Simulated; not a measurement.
Cu2O (Cuprite), 6 atoms in the cell. Symmetry: Pn-3m, No. 224, cubic system. The conventional cell has a = 4.260 Å, b = 4.260 Å, c = 4.260 Å, α = 90.00°, β = 90.00°, γ = 90.00°. Cu (site symmetry -3m) has 2 O at 1.84 Å as nearest neighbours. Around O (site symmetry -43m) lie 4 Cu at 1.84 Å. 

| Quantity | Value |
| --- | --- |
| Program | unnamed code |
| Task | relaxation of cell and atoms |
| Functional | PBE |
| Potentials or basis | built-in PAW |
| Cutoff | 420 eV (not typed: the program's choice for these potentials) |
| k mesh | 6 × 6 × 6 |
| Occupations | fermi-dirac, width 0.05 eV |
| Spin | no spin polarisation |

Potentials or basis: built-in PAW.

Command:

```sh
$ dft run input.yaml --threads 2 --pin off --max-ram 5120MiB --backend cpu --events-out ev --progress --plain --runs-dir out
```

Hardware: 2 threads of Arm Neoverse V1, with other jobs on the host.

Problem. How long does it take, and how much memory?

Solution. It took 15 s on 2 threads of Arm Neoverse V1 (shared host), peak memory 0.39 GiB. Counts: scf iterations 46, plane waves 1551, k points 20, bands 53, ion steps 7.
